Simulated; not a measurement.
Runs of the program on SrCu2As2. Symmetry: I4/mmm, No. 139, tetragonal system. Conventional cell: a = 4.186 Å, b = 4.186 Å, c = 10.822 Å, α = 90.00°, β = 90.00°, γ = 90.00°. Around Sr (site symmetry 4/mmm) lie 8 As at 3.28 Å and 8 Cu at 3.42 Å. Around As (site symmetry 4mm) lie 4 Cu at 2.46 Å and 1 As at 2.81 Å. Cu (site symmetry -4m2) is surrounded by 4 As at 2.46 Å. The cell is a database's computed one.

| task | level | cell | smearing | gap on the mesh (eV) | pressure (GPa) | relaxed volume (Å³/atom) |
| --- | --- | --- | --- | --- | --- | --- |
| relaxation of cell and atoms | revPBE+D4 | relaxed | fermi-dirac 0.05 eV | none | 0.0 | (a) |
| relaxation of cell and atoms | PBE+D3(BJ) | relaxed | fermi-dirac 0.05 eV | none | 0.0 | (b) |
| relaxation of cell and atoms | BLYP+D3(BJ) | relaxed | fermi-dirac 0.05 eV | - | 0.0 | 18.38 |
| relaxation of cell and atoms | PBEsol+D4 | relaxed | fermi-dirac 0.05 eV | - | 0.0 | 17.96 |
| single point | PBE | as given | gaussian 0.013 eV | none | 2.0 | - |

Alike in all rows: potentials or basis built-in PAW; no spin polarisation; k mesh 9 × 9 × 9; cutoff (eV) 420.

**Question.** Fill in the values left out.

**Answer.** (a) 18.52; (b) 18.42.

Caveats: the plane-wave basis is chosen anew once the cell has moved, so the energies of steps on either side of that aren't comparable (some runs); the PAW data sets come from PBE, with cores solved anew for the run's functional, which leaves a small shift of forces and pressure (some runs); pairwise dispersion overbinds metals, which lowers pressure and volume (some runs).

A k mesh can miss the band edges, and the runs leave out spin-orbit coupling on As, Sr.

A gap of «none» marks a metal or a gap under the smearing width.

Wall-clock times with 5 atoms in the input: PBE single point, 7.7 s; BLYP+D3(BJ) cell relaxation, 37 s; PBEsol+D4 cell relaxation, 39 s; revPBE+D4 cell relaxation, 39 s; PBE+D3(BJ) cell relaxation, 56 s. They ran on 2 threads of Intel Xeon Platinum 8175M (Skylake/Cascade Lake) or Intel Xeon Platinum 8488C (Sapphire Rapids). Each time covers all that its run computed. The hosts were shared with other jobs. The program was a development build.
